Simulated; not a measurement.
Levels at Γ against strain in BeSe

```
CELL_PARAMETERS angstrom
0.00000 2.53500 2.53500
2.53500 0.00000 2.53500
2.53500 2.53500 0.00000
ATOMIC_POSITIONS crystal
Be 0.00000 0.00000 0.00000
Se 0.75000 0.75000 0.75000
```

Atom numbers follow the list: Be1, Se2.

The cell is COD entry 9008837, as deposited and not checked against the literature; nothing was relaxed. It differs from other determinations.

Method: DFT, LDA, all-electron LAPW, scalar-relativistic.

The runs use a Γ-centred 10×10×10 k mesh, Fermi–Dirac smearing of 0.02 eV, basis error target 1 meV/atom, no spin polarisation.

The strain is applied along the Cartesian axes of the cell as listed (the other components stay zero). Fractional coordinates are held (clamped ions).

Only quantities that a quadratic follows smoothly over the whole series are listed; rougher ones are left out.

```csv
εzz,"direct gap at Γ, from the mean of the top three filled levels (eV)",singlet less doublet of the top filled triplet at Γ (eV)
-0.0200,4.640,0.111
0.0000,4.487,0.000
0.0100,4.411,-0.057
0.0200,4.336,-0.114
```

**Question.** Fit the series and give the slopes at zero strain.

**Answer.** Least-squares fits y = p0 + p1 x + p2 x² to the rows give direct gap at Γ, from the mean of the top three filled levels (eV): p1 = -7.6, p2 = 2.7; singlet less doublet of the top filled triplet at Γ (eV): p1 = -5.63, p2 = -3.4. Without spin–orbit coupling the singlet lies 3b(εzz − εxx) above the doublet in the usual convention, so the shear deformation potential is b = -1.88 eV.

**Question.** One run, at εzz = -0.0100, is withheld. Predict its row.

**Answer.** The fits give 4.563, 0.056; the run gave 4.563, 0.056.

Time and hardware: 5 timed runs behind this (inputs of 2 atoms) needed 8.5 to 14 s of wall time each (median 13 s), on one thread of Intel Xeon Platinum 8488C (Sapphire Rapids). Launch command: `dft run input.yaml --threads 1 --pin off --max-ram 3072MiB --backend cpu --events-out ev --progress --plain --runs-dir out`. The hosts were shared with other jobs. The program was a development build.
